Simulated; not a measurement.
YZn (Pm-3m), the program, DFT, PBE, PAW with the program's default frozen-core files, scalar-relativistic.

Command: `dft run input.yaml --threads 1 --pin off --max-ram 3072MiB --backend cpu --events-out ev --progress --plain --runs-dir out`

```yaml
crystal:
  lattice:
    - [3.56, 0.0, 0.0]
    - [0.0, 3.56, 0.0]
    - [0.0, 0.0, 3.56]
  atoms:
    - { symbol: "Y", position: [0.0, 0.0, 0.0], spin: 23.0 }
    - { symbol: Zn, position: [0.5, 0.5, 0.5] }
magnetization:
  spin_polarized: true
  initial_magnetization: 23.0
  spin_locking: { lock_magnetization: hard }
kpoints:
  mp_grid: { grid: [9, 9, 9] }
scf:
  occupations: { method: fermi_dirac, width: 0.08 }
  max_iter: 50
  lower_state_search: "off"
hamiltonian:
  xc: pbe
  pseudopotentials: { kind: paw }
output:
  forces: true
  stress: true
  eigenvalues: true
```

Problem. How does this run end?

Solution. The run converged. The held moment exceeds what the valence shells can carry, so semicore states are emptied in one spin channel; any energy it gives is meaningless.
```
Warning: output.stress: scf.convergence.dr2_threshold = 1e-7 eV (the SCF's general default) is looser than the 2e-10 eV advised for a printed stress (1e-10 eV for each atom of the cell: 2). What an SCF threshold leaves in a stress goes as its square root, and in the free energy as the threshold itself, and one threshold admits the most on a small cell: of the crystals measured, under no hybrid fun …
Engine: dft
Pseudopotentials: kind: paw
Pseudopotential: Y, paw, valence charge 11, recommended cutoff 420 eV (normal), Y.paw
Pseudopotential: Zn, paw, valence charge 12, recommended cutoff 420 eV (normal), Zn.paw
Functional definition: PBE
  parameter kappa = 0.804
  parameter beta = 0.06672455060314922
  exchange = pbe_x(kappa = kappa, mu = beta*pi^2/3)
  correlation = pbe_c(beta = beta)
Crystal: 2 atoms, lattice volume = 45.118 Å³
Basis set: ecut = 420 eV, 895 PW (Γ), exchange–correlation on 48×48×48 points (8 copies of the dense FFT grid, shifted against one another)
Bands: 28, of which v1, the nominal top of the filled ones, is band 12 counted from 1 (11 counted from 0)
Symmetry: 48 space group operations
Space group: Pm-3m (ITA 221), of the structure as read, at distance tolerance 3.6e-5 Å
Magnetic group: BNS 221.92 (UNI 1594), of the structure as read, at distance tolerance 3.6e-5 Å
k-points: 35 of 729
Non-local potential: Y, projectors of the file, l = 0: 3, l = 1: 2, l = 2: 2, l = 3: 1
Non-local potential: Zn, projectors of the file, l = 0: 2, l = 1: 2, l = 2: 3, l = 3: 1
PAW form: soft (Blöchl's): semilocal exchange-correlation on the pseudo side does not see the compensation charge
PAW one-centre angular grid: Y, 590 points (default); XC on 64 Gauss nodes
PAW one-centre angular grid: Zn, 590 points (default); XC on 64 Gauss nodes
Initial density: superposition of atomic densities (chi_scale 0.1, normalization cell)
Starting moments: Σ|m| = 23 μB on 1 of 2 sites
Initial wavefunctions: pseudopotential atomic-orbital guess
Functional: x = pbe(κ = 0.804, μ = 0.2195149727645171), c = pbe(β = 0.06672455060314922)
SCF iter   1: F=—  HF=-6961.414588 eV  |F-HF|=—  |Δ(HF+E_count)|=         —  Δρ=8.29e-1 (↑1.91e-1 ↓8.29e-1)  dr2=2.18e2  dr2_m=8.14e1  M=23.000 μB ∫|m|=23.000 μB  β_m=0.30  ethr=3.10e-3  ⟨swp⟩=5.8  Hψ=9290  notcnv=0
preconditioner: auto → none  [metal: Δε(μ)=0.075 eV  Ē_g=15.837 eV  σ=0.080 eV  W_gap=0.22  n_scr=6 (ndim 8)  ℏωp=24.1 eV  f_vac=0.000  D(μ)=0.80/eV (n_scr^D=6)  sad-step TF]
SCF iter   2: F=—  HF=-6917.980837 eV  |F-HF|=—  |Δ(HF+E_count)|=    4.34e1  Δρ=6.13e-1 (↑1.46e-1 ↓6.13e-1)  dr2=1.14e2  dr2_m=4.89e1  M=23.000 μB ∫|m|=23.000 μB  β_m=0.65  ethr=3.10e-3  ⟨swp⟩=4.1  Hψ=7498  notcnv=0  defer=115
[...]
SCF iter   7: F=—  HF=-6871.598520 eV  |F-HF|=—  |Δ(HF+E_count)|=   2.06e-3  Δρ=1.90e-4 (↑1.90e-4 ↓7.69e-5)  dr2=8.60e-6  dr2_m=6.54e-6  M=23.000 μB ∫|m|=23.000 μB  β_m=0.82  ethr=2.45e-5  ⟨swp⟩=2.0  Hψ=3493  notcnv=0  defer=128
SCF iter   8: F=—  HF=-6871.599061 eV  |F-HF|=—  |Δ(HF+E_count)|=   5.41e-4  Δρ=2.65e-5 (↑2.65e-5 ↓1.77e-6)  dr2=1.13e-7  dr2_m=7.34e-8  M=23.000 μB ∫|m|=23.000 μB  β_m=0.91  ethr=3.74e-8  ⟨swp⟩=4.3  Hψ=4912  notcnv=0  defer=125
SCF iter   9: F=-6871.599067 eV  HF=-6871.599067 eV  |F-HF|=3.68e-7  |Δ(HF+E_count)|=   5.81e-6  Δρ=5.13e-6 (↑5.13e-6 ↓3.04e-7)  dr2=1.13e-8  dr2_m=2.60e-9  M=23.000 μB ∫|m|=23.000 μB  ethr=4.35e-10  ⟨swp⟩=9.1  Hψ=14699  notcnv=0
spin ↓ holds no electrons, and the run's convergence does not pin that spin's levels, which the band table publishes (output.eigenvalues, Limitations); what a second solve found of them stands under bands.shift_under_output_density in the report
SCF 1 converged in 9 iterations: F = -6871.599067 eV  dr2 = 1.13e-8
  greatest PAW one-centre occupation: 1.184 electrons in one spin orbital (limit 2), on the Zn atom at site 1 (counted from 0), in its partial waves of l = 0
[...]
Free energy (F): -6871.599067 eV
Harris-Foulkes:  -6871.599067 eV  (|F-HF|=3.68e-7)
Internal energy: -6871.587571 eV  (E = F + TS)
E sigma→0 (E₀):  -6871.593319 eV
Entropy (-TS):   -0.011496 eV (-5.748 meV/atom)
Fermi energy:    -7.649865 (↑ 22.101089, ↓ -41.000819) eV
--- Per-component energies (eV) ---
  E_band       = -160.078696
  E_kinetic    = 566.285554
  E_local      = -1535.158464  (includes V_loc(G=0)·N_el)
  E_nonlocal   = 448.924031
  E_hartree    = 422.548948
  E_xc         = -358.390442
  E_vxc        = -318.158482  (∫ρ·V_xc dr)
  E_paw        = -4467.001276  (= ΣΔE_a)
  E_vpaw       = -167.066174  (= ΣTr[D̂ρ^β])
  E_aug_tail   = -0.000227  (compensation charges beyond the density's cutoff)
  E_ewald      = -1948.795695
  E_smearing   = -0.011496  (= −TS)
  E_closure    = -0.000000  (closes the sum)
  Σ components = -6871.599067   (vs F -6871.599067, Δ=0.00e0)
--- Forces (eV/Å), atoms counted from 1 ---
  atom   1  Y     -0.00000000    -0.00000000    -0.00000000
  atom   2  Zn     0.00000000    -0.00000000     0.00000000
  max |Σ_I F_I| component: 2.16e-29 eV/Å
--- Stress (GPa, compression-positive) ---
      124.190563       0.000000       0.000000
       -0.000000     124.190563       0.000000
        0.000000       0.000000     124.190563
  P = ⅓ Tr σ = 124.1906 GPa (1241.906 kbar)
--- Band table (eV; the first three rows and the last of 70) ---
  k-point 0 ↑: bands = ["-46.6839", "-46.6839", "-46.6839", "-46.6640", "-46.6640", "-37.2584", "-16.2454", "-16.2454", "-16.2454", "-5.7942", "5.8761", "5.8761", "5.8761", "9.3961", "9.3961", "12.3167", "12.4933", "12.4933", "12.4933", "18.4133", "18.4133", "23.9459", "23.9459", "23.9459", "24.3120", "24.3120", "24.3120", "24.5643"]
  k-point 1 ↑: bands = ["-46.6848", "-46.6806", "-46.6806", "-46.6599", "-46.6587", "-37.2566", "-16.2715", "-16.2428", "-16.2428", "-5.7226", "5.3517", "5.8436", "5.8436", "9.4773", "9.8095", "12.5301", "12.5564", "12.5564", "12.7231", "17.9598", "18.6562", "22.0163", "22.0163", "23.6050", "23.7608", "24.8876", "24.8876", "25.0368"]
  k-point 2 ↑: bands = ["-46.6798", "-46.6767", "-46.6767", "-46.6681", "-46.6556", "-37.2523", "-16.3369", "-16.2364", "-16.2364", "-5.5330", "4.3241", "5.7611", "5.7611", "9.7008", "10.7271", "12.6268", "12.7460", "12.7460", "13.6134", "16.9817", "19.2277", "20.2139", "20.2139", "22.6950", "22.8842", "25.9404", "25.9404", "26.0050"]
  k-point 34 ↓: bands = ["-37.3972", "-37.3972", "-37.3940", "-37.3866", "-37.3866", "-28.1391", "-6.6773", "-6.6755", "-6.6755", "2.1523", "10.3574", "10.3574", "10.4247", "20.9197", "21.2089", "21.2089", "23.6348", "23.6348", "23.7889", "24.8056", "24.8056", "29.1863", "31.3825", "31.3825", "33.4379", "34.7732", "34.7732", "36.5301"]
```

Timing: the run behind this (2 atoms in its input) needed 5.7 s (wall time) on one thread of Arm Neoverse V2, with a peak memory of 0.34 GiB. The host was shared with other jobs. The program was a development build.
